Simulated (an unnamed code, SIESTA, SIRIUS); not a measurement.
**Fitting the PBEsol energy curve of YN**

Space group F-43m (No. 216). a = 5.296 Å, b = 5.296 Å, c = 5.296 Å, α = 90.00°, β = 90.00°, γ = 90.00°
| atom | site | symmetry | x | y | z |
| --- | --- | --- | --- | --- | --- |
| Y | 4a | -43m | 0.0000 | 0.0000 | 0.0000 |
| N | 4d | -43m | 0.2500 | 0.2500 | 0.7500 |

The cell comes from a database or a generator and needn't be the stable form of this composition.

The cell was scaled at fixed shape and fractions and run with SIESTA, files PseudoDojo sr-pbesol-0.4.1-standard, DZP (energy shift 0.003 Ry; two zetas on semicore shells); PBEsol, k mesh 9 × 9 × 9 on the cell of 2 atoms, fermi-dirac occupations of 0.05 eV, no spin polarisation, no spin-orbit coupling. Energies are those that the program minimises, any entropy of the smearing included.

```csv
V (Å³/atom),energy over the lowest row (meV/atom)
17.4533,10.11
17.8247,2.07
18.1960,0.00
18.5674,?
18.9387,11.67
19.3101,24.60
19.6814,41.54
```

**Question.** Fit the third-order Birch-Murnaghan form, give V0, B0 and B′, and predict the energy left open.

**Answer.** With y = (V0/V)^(2/3), E = E0 + (9 V0 B0/16) [(y - 1)³ B′ + (y - 1)² (6 - 4y)]. Least squares through the rows shown give V0 = 18.1462 Å³/atom, E0 = -0.06 meV, B0 = 116.1 GPa (1 eV/Å³ = 160.218 GPa) and B′ = 3.53, with a largest miss of 0.05 meV. At V = 18.5674 the form with these constants gives 3.36 meV; the run gave 3.33 meV an atom. Other set-ups at this level, from all their volumes (Å³/atom, GPa): unnamed code, all-electron LAPW, scalar-relativistic: V0 17.843, B0 119.3; SIRIUS, PseudoDojo 0.4.1 PBEsol standard (scalar relativistic): V0 17.845, B0 119.4.

Wall times with 2 atoms in the input: PBEsol equation of state in the unnamed code, 1.8 min on one thread of Arm Neoverse V1. The hosts were shared, and the unnamed code was a development build.
